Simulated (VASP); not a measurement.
Write the native input for VASP 6.6.1 that does the following.

```
Task                   : relaxation of cell and atoms
Functional             : PBE
Potentials or basis    : VASP PAW PBE potentials, release 64 (Ga, S)
Cutoff                 : 300 eV
k mesh                 : 3 × 3 × 3
Occupations            : gaussian, width 0.03 eV
Spin                   : no spin polarisation
Further INCAR settings : ALGO = Normal; EDIFF = 1e-07; IBRION = 2; EDIFFG = -0.005; NSW = 90; ISIF = 3
```

The structure of Ga2S3 lies in POSCAR:

```
Ga2S3                                   
1.0
    5.7055872830     -3.2703239051      0.0227206581
    5.7055872830      3.2703239051      0.0227206581
   -3.7087912235      0.0000000000      6.0956551933
  Ga              S             
     4     6
Direct
     0.6387123067765211    0.4437776439404826    0.1261139251052312
     0.4437776439404826    0.6387123067765211    0.6261139251052312
     0.2663260926488204    0.1347536529069377    0.1160330219316097
     0.1347536529069377    0.2663260926488204    0.6160330219316097
     0.9084800676770034    0.0872815972935505    0.9799064918127035
     0.0872815972935505    0.9084800676770034    0.4799064918127038
     0.4277150785378446    0.2483314685745004    0.5005115455034841
     0.2483314685745004    0.4277150785378446    0.0005115455034842
     0.5850385711760580    0.7581635204682853    0.0102450156469720
     0.7581635204682853    0.5850385711760580    0.5102450156469718
```

One way to write it, as run:

INCAR

```
SYSTEM = Ga2S3
ALGO     = Normal         ! electronic algorithm
EDIFF    = 1E-7           ! SCF threshold, eV
EDIFFG   = -0.005         ! ionic threshold
ENCUT    = 300            ! plane-wave cutoff, eV
GGA      = PE             ! functional
IBRION   = 2              ! ionic algorithm
ISIF     = 3              ! what is computed and relaxed
ISMEAR   = 0              ! smearing method
LASPH    = .TRUE.         ! aspherical terms in the spheres
LCHARG   = .FALSE.        ! write CHGCAR
LREAL    = .FALSE.        ! projectors in reciprocal space
LWAVE    = .FALSE.        ! write WAVECAR
NELM     = 80             ! most SCF steps
NSW      = 90             ! ionic steps
PREC     = Accurate       ! precision mode
SIGMA    = 0.03           ! smearing width, eV
```

KPOINTS

```
k-points
0
G
  3 3 3
  0 0 0
```

Potentials or basis: VASP PAW PBE potentials, release 64 (Ga, S).

The run is started by

```bash
$ cat potpaw_PBE.64/Ga/POTCAR potpaw_PBE.64/S/POTCAR > POTCAR
$ mpirun -np 4 vasp_std > vasp.out
```

It gave:

```json
{
 "Relaxed volume": "22.88 Å³/atom",
 "Relaxed cell": "a = 6.586 Å, b = 6.586 Å, c = 7.135 Å, α = 116.58°, β = 116.58°, γ = 59.66°",
 "Space group after relaxing (to 0.05 Å)": "Cc (No. 9)",
 "Energy gained by relaxing": "0.0 meV/atom",
 "Ionic steps": "12",
 "Pressure after relaxing": "0.0 GPa",
 "Largest force after relaxing": "0.005 eV/Å",
 "Band gap on the k mesh": "1.65 eV, direct"
}
```

Caveat: the cutoff is under 1.25 times the usual one of these potentials, so pressure, stress and relaxed cells hold a basis-set (Pulay) error.

It took 2.7 min on 4 MPI ranks on Intel(R) Xeon(R) Platinum 8259CL CPU @ 2.50GHz (Skylake/Cascade Lake), on a shared host, peak memory 0.15 GiB a rank.
